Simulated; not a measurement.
# HfRh₃: pressure against volume

HfRh₃, Pm-3m, a = 3.946 Å. The structure is a COD entry; whether it is the stable form wasn't checked. The program: PBE, PAW, 420 eV, Γ-centred 12×12×12 mesh on 4 atoms, Gaussian smearing 0.10 eV; no spin polarisation. Symmetry fixes shape and atoms, so the cell is only scaled; pressure is positive in compression.

```tsv
V (Å³/atom)	P (GPa)
13.519	37.80
13.980	25.77
14.441	15.66
14.902	7.15
15.363	-0.01
15.824	-6.03
16.285	-11.10
16.899	?
```

**Question.** Take V0 = 15.363 Å³/atom, count pressures from its P0 = -0.01 GPa, fit the third-order Birch–Murnaghan form to the other rows, and predict the missing pressure.

**Answer.** With the Eulerian strain f = ½[(V0/V)^(2/3) − 1] and y = (P − P0)/[3f(1 + 2f)^(5/2)], the form is the line y = B0 + 1.5 B0 (B0′ − 4) f. Rows (f, y): 0.04449, 228.9; 0.03245, 226.3; 0.02106, 223.7; 0.01026, 221.1; -0.00976, 216.0; -0.01905, 213.8. Means f = 0.01324, y = 221.63; Σ(Δf)² = 0.002987, ΣΔfΔy = 0.7170; the slope is their ratio. y = 218.5 + 240.0 f GPa, so B0 = 218.5 GPa and B0′ = 4 + 2 × (240.0)/(3 × 218.5) = 4.73. At V = 16.899, f = -0.03078, y = 211.11 and P = -16.64 GPa. The run gave -16.61 GPa, so the fit is 0.03 GPa too low, within twice the rms miss on the fitted rows (0.02 GPa). The form still works here, 22 % of the fitted range beyond its end.

Spin–orbit coupling is left out, which can shift energies with elements as heavy as these.

Wall times with 4 atoms in the input, where recorded: PBE single point (7 runs), 22 to 33 s each; PBE cell relaxation, 2.8 min. They ran on one thread of Intel Xeon at 2.5 GHz (Skylake/Cascade Lake). Launch command: `dft run input.yaml --threads 1 --pin off --max-ram 2560MiB --backend cpu --events-out ev --progress --plain --runs-dir out`. This isn't a like-for-like benchmark. The hosts were shared, so the times are rough. The program was a development build.
